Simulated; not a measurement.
TaCuN2:

```
Ta Cu N
1.0
     1.56800    0.90529    5.81267
    -1.56800    0.90529    5.81267
     0.00000   -1.81057    5.81267
Ta Cu N
1 1 2
Direct
  0.50000 0.50000 0.50000
  0.00000 0.00000 0.00000
  0.88100 0.88100 0.88100
  0.11900 0.11900 0.11900
```

Program: an electronic-structure code. Alike in all runs: cell as given; smearing fermi-dirac 0.05 eV; basis error allowed 0.002 eV/atom.

Q: Order these runs on this cell by their band gap on the k mesh, lowest first.
A. level PBEsol+U; potentials or basis all-electron LAPW, scalar-relativistic; spin off; U Cu d U = 4 eV, Ta d U = 4 eV; k mesh 10 × 10 × 10; cutoff (eV) 414
B. level PBEsol; potentials or basis all-electron LAPW, relativistic spinors; spin SOC, no magnetisation; k mesh 8 × 8 × 8; cutoff (eV) 415
C. level PBEsol+U; potentials or basis all-electron LAPW, scalar-relativistic; spin off; U Cu d U = 8 eV, Ta d U = 8 eV; k mesh 10 × 10 × 10; cutoff (eV) 414

A: B (0.80 eV), A (1.20 eV), C (1.43 eV).

Caveats: forces of over 1 eV/Å show positions far from the minimum, so gaps and moduli don't describe the material at rest; U is the effective U less J, on atomic orbitals that reach past the spheres (some runs); spin-orbit coupling is left out, which moves the levels of the heavy elements (some runs).

A k mesh can miss the band edges.

Not every run made on this cell is shown here.

Cost: 3 timed runs behind this (inputs of 4 atoms) took 1.8 to 8.9 min of wall time each, on 2 threads of Arm Neoverse V1 or Arm Neoverse V2. For example: PBEsol band structure with spin-orbit coupling, 8.9 min. Launch command: `dft run input.yaml --threads 2 --pin off --max-ram 8192MiB --backend cpu --events-out ev --progress --plain --runs-dir out`. The hosts were shared, so the times are rough. The program was a development build.
